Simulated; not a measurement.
**SiO$_{2}$ under strain**

Level of theory: DFT PBEsol, scalar-relativistic, plane waves, PAW. Settings: 420 eV cutoff, 6×4×6 k-mesh, Gaussian smearing of 0.02 eV, no spin polarisation.

Starting point, cell and atoms relaxed:

```
CELL_PARAMETERS angstrom
4.99153 0.00000 0.00000
0.00000 8.32369 0.00000
-2.49474 0.00000 4.41969
ATOMIC_POSITIONS crystal
Si 0.58612 0.93852 0.32874
Si 0.41388 0.43852 0.67126
Si 0.25766 0.06398 0.67180
Si 0.74234 0.56398 0.32820
O 0.89454 0.04431 0.43344
O 0.10546 0.54431 0.56656
O 0.32326 0.00139 0.00039
O 0.53858 0.45806 0.43274
O 0.34460 0.25125 0.68907
O 0.67674 0.50139 0.99961
O 0.46142 0.95806 0.56726
O 0.65540 0.75125 0.31093
```

Deformation: biaxial strain in the a-b plane, with the length and tilt of c and the atoms relaxed, all within the symmetry that the strain leaves. Energies are extrapolated to zero smearing. Gaps are Kohn–Sham gaps over the whole zone.

```csv
strain (%),ΔE (meV/atom),a (Å),b (Å),c (Å),gap (eV)
-2.0,1.2,4.892,8.157,5.072,5.65
-1.0,0.3,4.942,8.240,5.074,5.63
+0.0,0.0,4.992,8.324,5.075,5.59
+1.0,0.3,5.041,8.407,5.078,5.55
+2.0,1.2,5.091,8.490,5.081,5.52
```

Question: What stiffness (1/V) d²E/dε² at zero strain does a cubic fit over all points give?

Answer: A cubic fit gives (1/V) d²E/dε² = 64 GPa at zero strain (twice the biaxial modulus).

Question: How does the free axis c answer a small strain?

Answer: Between the innermost points its strain is 0.04 times the applied one.

Question: How fast does the gap move with strain on either side?

Answer: -37 meV per percent on the compressed side and -39 meV per percent on the stretched side; it is indirect at -1.0 %, indirect at zero and indirect at +1.0 %.

This form isn't the usual stable structure of the compound.

Run times: 10 of the runs behind this (inputs of 12 atoms) needed 15 s to 3.1 min of wall time each (median 76 s), on 2 threads of AMD EPYC 7B13 (Zen 3). Of these: PBEsol single point, 15 s; PBEsol cell relaxation (4 runs), 2.5 to 3.1 min each. Launch command: `dft run input.yaml --threads 2 --pin off --max-ram 5120MiB --backend cpu --events-out ev --progress --plain --runs-dir out`. This isn't a like-for-like benchmark. The hosts were shared, and the program was a development build.
